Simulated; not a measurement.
TaO2 under changes of volume

One of the cells (12.018 Å³/atom); the others are scaled copies at fixed shape and fractional positions:

```
CELL_PARAMETERS angstrom
5.00715 0.00000 0.00000
0.00000 5.00715 0.00000
0.00000 0.00000 2.87610
ATOMIC_POSITIONS crystal
Ta 0.50000 0.50000 0.00000
Ta 0.00000 0.00000 0.50000
O 0.78528 0.78528 0.00000
O 0.21472 0.21472 0.00000
O 0.28528 0.71472 0.50000
O 0.71472 0.28528 0.50000
```

The cell comes from a database or a generator and needn't be the stable form of this composition.

| Item | Value |
| --- | --- |
| Program | unnamed code |
| Functional | PBE |
| Potentials or basis | built-in PAW |
| Cutoff | 420 eV (not typed: the program's choice for these potentials) |
| k mesh | 6 × 6 × 9 |
| Occupations | fermi-dirac, width 0.05 eV |
| Spin | no spin polarisation |

```tsv
volume (Å³/atom)	energy over the lowest point (meV/atom)	pressure (GPa)	largest force (eV/Å)
11.297	32.17	16.6	0.137
11.537	?	?	?
11.778	1.93	4.1	0.217
12.018	0.00	-1.3	0.252
12.258	5.57	-6.0	0.284
12.499	17.93	-10.3	0.314
12.739	36.37	-14.1	0.341
```

Question: What does the run at 11.537 Å³/atom give?

Answer: Energy over the lowest point 12.34 meV/atom; pressure 10.0 GPa; largest force 0.179 eV/Å.

Worked out: A Birch-Murnaghan fit of order 3 (a polynomial in V^(-2/3)) to the other rows has its minimum at 11.96 Å³/atom with B0 = V·E''(V) = 257 GPa and B' = 4.5 at fixed shape and positions, which overstates the stiffness. It gives 12.37 meV/atom at 11.537 Å³/atom, against the run's 12.34, and -dE/dV = 10.0 GPa, against 10.0.

Energies are extrapolated to zero smearing.

Time and hardware: 7 timed runs behind this (PBE single point; inputs of 6 atoms) needed 3 to 4.4 s of wall time each (median 4.3 s), on 2 threads of Arm Neoverse V1. Launch command: `dft run input.yaml --threads 2 --pin off --max-ram 5120MiB --backend cpu --events-out ev --progress --plain --runs-dir out`. The hosts were shared with other jobs. The program was a development build.
